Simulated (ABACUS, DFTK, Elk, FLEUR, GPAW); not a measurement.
## Equation of state of NaCl under PBEsol

Space group Fm-3m (No. 225). a = 5.588 Å, b = 5.588 Å, c = 5.588 Å, α = 90.00°, β = 90.00°, γ = 90.00°
```json
{"atom": "Cl", "site": "4b", "symmetry": "m-3m", "x": "0.5000", "y": "0.0000", "z": "0.0000"}
{"atom": "Na", "site": "4a", "symmetry": "m-3m", "x": "0.0000", "y": "0.0000", "z": "0.0000"}
```

The cell is a database's computed one, not the measured one.

The cell was scaled at fixed shape and fractions and run with Elk, all-electron APW+lo, large basis; PBEsol, k mesh 8 × 8 × 8 on the cell of 2 atoms, fermi-dirac occupations of 0.05 eV, no spin polarisation, no spin-orbit coupling. Energies are those that the program minimises, any entropy of the smearing included.

```tsv
V (Å³/atom)	energy over the lowest row (meV/atom)
20.5039	9.000
20.9402	4.232
21.3764	1.297
21.8127	0.000
22.2489	0.162
22.6852	?
23.1214	4.262
```

**Question.** Fit the third-order Birch-Murnaghan form, give V0, B0 and B′, and predict the energy left open.

**Answer.** With y = (V0/V)^(2/3), E = E0 + (9 V0 B0/16) [(y - 1)³ B′ + (y - 1)² (6 - 4y)]. Least squares through the rows shown give V0 = 21.9776 Å³/atom, E0 = -0.102 meV, B0 = 25.87 GPa (1 eV/Å³ = 160.218 GPa) and B′ = 4.70, with a largest miss of 0.001 meV. At V = 22.6852 the form with these constants gives 1.630 meV; the run gave 1.633 meV an atom. Other set-ups at this level, from all their volumes (Å³/atom, GPa): ABACUS, PseudoDojo NC SR 0.4.1 PBEsol standard, plane waves: V0 21.999, B0 25.84; DFTK, PseudoDojo SR PBEsol 0.4.1 standard (PBEsol): V0 21.995, B0 25.77; FLEUR, all-electron, FLAPW: V0 21.982, B0 25.81; GPAW, PAW data sets generated for this functional: V0 22.028, B0 26.07.

Wall times with 2 atoms in the input, where recorded: PBEsol equation of state in GPAW, 3.4 min on one thread. The times give a sense of scale. The hosts were shared with other jobs.
